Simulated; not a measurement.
A run of the program is set up as follows.

Contents of input.yaml:

```yaml
crystal:
  lattice:
    - [0.0, 2.8304, 2.8304]
    - [2.8304, 0.0, 2.8304]
    - [2.8304, 2.8304, 0.0]
  atoms:
    - { symbol: As, position: [0.75, 0.75, 0.75] }
    - { symbol: Al, position: [0.0, 0.0, 0.0] }
kpoints:
  mp_grid: { grid: [8, 8, 8] }
scf:
  occupations: { method: gaussian, width: 0.026 }
hamiltonian:
  xc: pbe
  pseudopotentials: { kind: all_electron, lapw: { basis_error: 0.001 } }
output:
  forces: true
  stress: true
  eigenvalues: true
```

Potentials or basis: all-electron LAPW, scalar-relativistic.

The run is started by

```console
$ dft run input.yaml --threads 1 --pin off --max-ram 3072MiB --backend cpu --events-out ev --progress --plain --runs-dir out
```

Question: Predict the pressure.

Answer: 2.6 GPa.

Question: Estimate the band gap on the k mesh.

Answer: 1.44 eV, indirect (least direct gap 2.05 eV).

A k mesh can miss the band edges.

Time and hardware: the PBE single point behind this (2 atoms in its input) took 13 s (wall time) on one thread of Intel Xeon at 2.5 GHz (Skylake/Cascade Lake), with a peak memory of 0.29 GiB. The host was shared with other jobs. The program was a development build.
